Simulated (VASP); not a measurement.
A run of VASP 6.6.1:

INCAR

```
  ALGO = Normal
  EDIFF = 1E-7
  ENCUT = 520
  GGA = PS
  ISIF = 2
  ISMEAR = 0
  LASPH = T
  LCHARG = T
  LELF = T
  LREAL = F
  LVHAR = T
  LWAVE = F
  NBANDS = 16
  NELM = 100
  PREC = Accurate
  SIGMA = 0.02
```

KPOINTS

```
k-points
0
Gamma
  9 9 4
```

POSCAR

```
AlAs
1.0
    4.0723158761      0.0000000000      0.0000000000
   -2.0361579380      3.5267290009      0.0000000000
    0.0000000000      0.0000000000      6.8900534033
Al As
2 2
Direct
    0.3333333300      0.6666666700      0.0386895995
    0.6666666700      0.3333333300      0.5386895995
    0.3333333300      0.6666666700      0.3373104005
    0.6666666700      0.3333333300      0.8373104005
```

Potentials or basis: VASP PAW PBE potentials, release 64 (Al, As).

Launch:

```bash
$ cat potpaw_PBE.64/Al/POTCAR potpaw_PBE.64/As/POTCAR > POTCAR
$ mpirun -np 1 vasp_std > vasp.out
```

Hardware: 1 thread of AMD EPYC 9R45 96-Core Processor (Zen 5), with other jobs on the host.

Problem. How long does it take, and how much memory?

Solution. It took 30 s on 1 thread of AMD EPYC 9R45 96-Core Processor (Zen 5), on a shared host, peak memory 0.2 GiB. Counts: scf iterations 14, k points 36.
